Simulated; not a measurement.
# TiSi: how settings move the results

The task, for TiSi: see how the functional moves the results.

Program: an electronic-structure code. Level of theory: DFT PBE, scalar-relativistic, plane waves, PAW for the base; runs at other levels say so in their headings and inputs. These are calculated values, not measurements.

1 further run of the same task is left out (set aside as unsound or not needed).

### 1 Starting point

The structure is orthorhombic, space group Pmm2 (No. 25). The conventional cell has a = 3.618 Å, b = 6.492 Å, c = 4.973 Å, α = 90.00°, β = 90.00°, γ = 90.00°. Around Ti (site symmetry mm2) lie 6 Si at 2.31 to 2.54 Å. Ti (site symmetry mm2) is surrounded by 6 Si at 2.51 to 2.58 Å. Ti (site symmetry mm2) is surrounded by 4 Si at 2.44 Å. Around Ti (site symmetry mm2) lie 6 Si at 2.41 to 2.63 Å. Around Si (site symmetry m) lie 6 Ti at 2.41 to 2.58 Å. Around Si (site symmetry m) lie 5 Ti at 2.31 to 2.63 Å.

Structure file:

```cif
data_structure
_symmetry_space_group_name_H-M 'P 1'
_symmetry_Int_Tables_number 1
_cell_length_a 3.6180
_cell_length_b 6.4920
_cell_length_c 4.9730
_cell_angle_alpha 90.000
_cell_angle_beta 90.000
_cell_angle_gamma 90.000
_cell_volume 116.81
loop_
_atom_site_label
_atom_site_type_symbol
_atom_site_fract_x
_atom_site_fract_y
_atom_site_fract_z
_atom_site_occupancy
Ti1 Ti 0.00000 0.50000 0.00000 1
Ti2 Ti 0.50000 0.50000 0.50000 1
Ti3 Ti 0.50000 0.00000 0.50000 1
Ti4 Ti 0.00000 0.00000 0.00000 1
Si1 Si 0.00000 0.76600 0.62500 1
Si2 Si 0.00000 0.23400 0.62500 1
Si3 Si 0.50000 0.28800 0.07800 1
Si4 Si 0.50000 0.71200 0.07800 1
```

Source of the structure: the Crystallography Open Database. It is taken as it stands there.

### 2 The base run, which the others are set against

The input, input.yaml:

```yaml
crystal:
  lattice:
    - [3.618, 0.0, 0.0]
    - [0.0, 6.492, 0.0]
    - [0.0, 0.0, 4.973]
  atoms:
    - { symbol: Ti, position: [0.0, 0.5, 0.0] }
    - { symbol: Ti, position: [0.5, 0.5, 0.5] }
    - { symbol: Ti, position: [0.5, 0.0, 0.5] }
    - { symbol: Ti, position: [0.0, 0.0, 0.0] }
    - { symbol: Si, position: [0.0, 0.766, 0.625] }
    - { symbol: Si, position: [0.0, 0.234, 0.625] }
    - { symbol: Si, position: [0.5, 0.288, 0.078] }
    - { symbol: Si, position: [0.5, 0.712, 0.078] }
basis:
  ecutwfc: 420
kpoints:
  mp_grid: { grid: [10, 6, 8] }
hamiltonian:
  xc: pbe
scf:
  occupations: { method: gaussian, width: 0.1 }
output:
  forces: true
  stress: true
  eigenvalues: true
  populations: true
```

Its results, from an earlier run: -1567.8428 eV/atom at zero smearing, pressure 17.56 GPa, largest force 3.482 eV/Å, no gap on the mesh, in 7 SCF cycles and 53 s.

### 3 Functional set to LDA

The input, input.yaml:

```yaml
crystal:
  lattice:
    - [3.618, 0.0, 0.0]
    - [0.0, 6.492, 0.0]
    - [0.0, 0.0, 4.973]
  atoms:
    - { symbol: Ti, position: [0.0, 0.5, 0.0] }
    - { symbol: Ti, position: [0.5, 0.5, 0.5] }
    - { symbol: Ti, position: [0.5, 0.0, 0.5] }
    - { symbol: Ti, position: [0.0, 0.0, 0.0] }
    - { symbol: Si, position: [0.0, 0.766, 0.625] }
    - { symbol: Si, position: [0.0, 0.234, 0.625] }
    - { symbol: Si, position: [0.5, 0.288, 0.078] }
    - { symbol: Si, position: [0.5, 0.712, 0.078] }
basis:
  ecutwfc: 420
kpoints:
  mp_grid: { grid: [10, 6, 8] }
hamiltonian:
  xc: lda
scf:
  occupations: { method: gaussian, width: 0.1 }
output:
  forces: true
  stress: true
  eigenvalues: true
```

Command:

```bash
dft run input.yaml --threads 2 --pin off --max-ram 5120MiB --backend cpu --events-out ev --progress --plain --runs-dir out
```

### 4 Functional: PBEsol

input.yaml: that of step 3 with these lines changed.

```diff
@@ -19,3 +19,3 @@
 hamiltonian:
-  xc: lda
+  xc: pbesol
 scf:
```

### 5 Functional: r2SCAN

input.yaml: that of step 4 with these lines changed.

```diff
@@ -15,3 +15,3 @@
 basis:
-  ecutwfc: 420
+  ecutwfc: 500
 kpoints:
@@ -19,3 +19,3 @@
 hamiltonian:
-  xc: pbesol
+  xc: r2scan
 scf:
```

(Steps that only read results are left out.)

Q: Predict the outcome of the series: the values and the trend.

The runs gave:

| quantity | value |
| --- | --- |
| gap on the mesh (eV) by functional | PBE: metal; LDA: metal; PBEsol: metal; r2SCAN: metal |

In words: No run finds a gap on its mesh. At this one cell the pressure rises in the order LDA, PBEsol, r2SCAN, PBE: the lower it is, the smaller the cell that the functional prefers. The listed cell is far from this method's equilibrium (17.6 GPa, forces up to 3.48 eV/Å), so its values are not those of the relaxed crystal.

Wall times with 8 atoms in the input, where recorded: PBEsol single point, 43 s; LDA single point, 43 s; PBE single point, 74 s; r2SCAN single point, 1.8 min. They ran on 2 threads of Intel Xeon at 2.5 GHz (Skylake/Cascade Lake). The times give a sense of scale, and aren't a controlled comparison. The hosts were shared, so the times are rough. The program was a development build.
